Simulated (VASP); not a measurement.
Set up this calculation in VASP 6.6.1, as the native input.

```yaml
Task: single point
Functional: PBE
Potentials_or_basis: VASP PAW PBE potentials, release 64 (Ba_sv, O)
Cutoff: 520 eV
k_mesh: 10 × 10 × 10
Occupations: gaussian, width 0.02 eV
Spin: no spin polarisation
Dipole_correction: no
Further_INCAR_settings: ALGO = Fast; EDIFF = 1e-06; NBANDS = 18
```

The structure of BaO2 lies in POSCAR:

```
BaO2
1.0
   -1.9176020635      1.9176020635      3.4622055956
    1.9176020635     -1.9176020635      3.4622055956
    1.9176020635      1.9176020635     -3.4622055956
Ba O
1 2
Direct
    0.0000000000      0.0000000000      0.0000000000
    0.3922816181      0.3922816181      0.0000000000
    0.6077183819      0.6077183819      0.0000000000
```

The cell is a database's computed one.

The input as run:

INCAR

```
PREC = Accurate
ENCUT = 520
EDIFF = 1E-6
ISMEAR = 0
SIGMA = 0.02
LREAL = F
LASPH = T
NELM = 100
ALGO = Fast
ISIF = 2
LWAVE = F
LCHARG = F
GGA = PE
NBANDS = 18
```

KPOINTS

```
Automatic mesh
0
Gamma
  10 10 10
```

Potentials or basis: VASP PAW PBE potentials, release 64 (Ba_sv, O).

The run is started by

```console
$ cat potpaw_PBE.64/Ba_sv/POTCAR potpaw_PBE.64/O/POTCAR > POTCAR
$ mpirun -np 1 vasp_std > vasp.out
```

It gave:

| Quantity | Value |
| --- | --- |
| Pressure | 1.9 GPa |
| Largest force | 0.212 eV/Å |
| Band gap on the k mesh | 2.21 eV, direct |

Caveat: spin-orbit coupling is left out, which moves the levels of the heavy elements.

It took 2.6 min on 1 thread of Intel(R) Xeon(R) Platinum 8488C (Sapphire Rapids) (shared host), peak memory 0.27 GiB.
